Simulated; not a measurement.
CeMg, one cell by several methods

```
Ce Mg
1.0
     3.83872    0.00000    0.00000
     0.00000    3.83872    0.00000
     0.00000    0.00000    3.83872
Ce Mg
1 1
Direct
  0.50000 0.50000 0.50000
  0.00000 0.00000 0.00000
```

Atoms are numbered in the order listed.

Structure from Materials Project entry mp-1062 (possibly hypothetical), not relaxed further.

Where the f shell is localised, expect the real compound to differ from this run without U.

No spin–orbit coupling, which matters for the heavy atoms here.

Levels of theory: DFT, PBE, PAW with the program's default frozen-core files, scalar-relativistic; DFT, PBE, all-electron LAPW, scalar-relativistic.

For PAW: a Γ-centred 10×10×10 k mesh, Fermi–Dirac smearing of 0.03 eV, cutoff 420 eV, no spin polarisation. LAPW targets a basis error of 0.25 meV/atom. The runs share mesh, smearing and spin set-up. Plane-wave (PAW) pressures include the program's estimate of the Pulay term.

Stress and pressure are positive in compression.

Levels count from the Fermi level.

| quantity | PAW | LAPW |
| --- | --- | --- |
| pressure (GPa) | -0.48 | -0.49 |
| highest filled level at R (eV) | -0.264 | -0.265 |
| lowest empty level at R (eV) | 0.270 | 0.271 |
| highest filled level at Γ (eV) | -0.638 | -0.639 |
| lowest empty level at Γ (eV) | 0.215 | 0.215 |
| highest filled level at M (eV) | -0.071 | -0.072 |
| lowest empty level at M (eV) | 0.264 | 0.265 |

Cost: of two timed runs behind this (inputs of 2 atoms), the shorter took 7.6 s of wall time and the longer 23 s, on one thread (processor not recorded). The program was a development build.
